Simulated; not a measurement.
Input and command of a calculation (plane waves; scalar-relativistic PAW potentials unless the input names others):

```yaml
crystal:
  lattice:
    - [-1.6593948201, 1.6593948201, 1.6593948201]
    - [1.6593948201, -1.6593948201, 1.6593948201]
    - [3.3187896402, 3.3187896402, 0.0]
  atoms:
    - { symbol: Ta, position: [-0.0316380402, -0.0316380402, 0.0] }
    - { symbol: Ta, position: [0.5316380402, 0.5316380402, 0.5] }
basis:
  ecutwfc: 420
kpoints:
  mp_grid: { grid: [22, 22, 14] }
hamiltonian:
  Xc: pbe
scf:
  occupations: { method: gaussian, width: 0.15 }
  max_iter: 50
output:
  forces: true
  eigenvalues: true
  stress: true
```

```bash
dft run input.yaml --threads 2 --pin off --max-ram 5120MiB --backend cpu --events-out ev --progress --plain --runs-dir out
```

Task: Will this input run?

Result: The program refuses it, because of a misspelt key (the key hamiltonian.xc typed as Xc). With the key spelt rightly it is accepted.

Abridged log:
```
Error: YAML parse error: error: line 14 column 3: unknown field `Xc`, expected one of xc, dispersion, noncollinear_xc, pseudopotentials, hubbard, deformation_potential_offset, integrals
  --> <input>:14:3
   |
12 |   mp_grid: { grid: [22, 22, 14] }
13 | hamiltonian:
14 |   Xc: pbe
   |   ^ unknown field `Xc`, expected one of xc, dispersion, noncollinear_xc, pseudopotentials, hubbard, deformation_potential_offset, integrals
15 | scf:
16 |   occupations: { method: gaussian, width: 0.15 }
   |
```